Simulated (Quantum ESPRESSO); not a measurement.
Crystal: YSn3.

```xyz
4
Lattice="4.7003 0.0000 0.0000 0.0000 4.7003 0.0000 0.0000 0.0000 4.7003" Properties=species:S:1:pos:R:3 pbc="T T T"
Sn    0.0000    2.3502    2.3502
Sn    2.3502    0.0000    2.3502
Sn    2.3502    2.3502    0.0000
Y     0.0000    0.0000    0.0000
```

The cell is a database's computed one.

Base run:

```yaml
Program: Quantum ESPRESSO 7.5
Functional: rev-vdW-DF2
Potentials_or_basis: PseudoDojo 0.4.1 SR PBE standard
Cutoff: 980 eV
Density_cutoff: 3918 eV
k_mesh: 6 × 6 × 6
Occupations: fermi-dirac, width 0.05 eV
Spin: no spin polarisation
```

Its results: band gap on the k mesh none (metal or under the smearing width); pressure 0.2 GPa.

**Question.** The run is repeated on the same cell with these changes: functional from rev-vdW-DF2 to AM05. What comes out?

**Answer.** Band gap on the k mesh none (metal or under the smearing width); pressure -1.9 GPa.

Caveats: the potentials were made for another functional, which shifts forces and pressure; spin-orbit coupling is left out, which moves the levels of the heavy elements.

Wall-clock times with 4 atoms in the input: AM05 band structure, 2.1 min; rev-vdW-DF2 band structure, 4.6 min. They ran on one thread of Intel Xeon Platinum 8581C (Emerald Rapids). This isn't a like-for-like benchmark. The hosts were shared, so the times are rough.
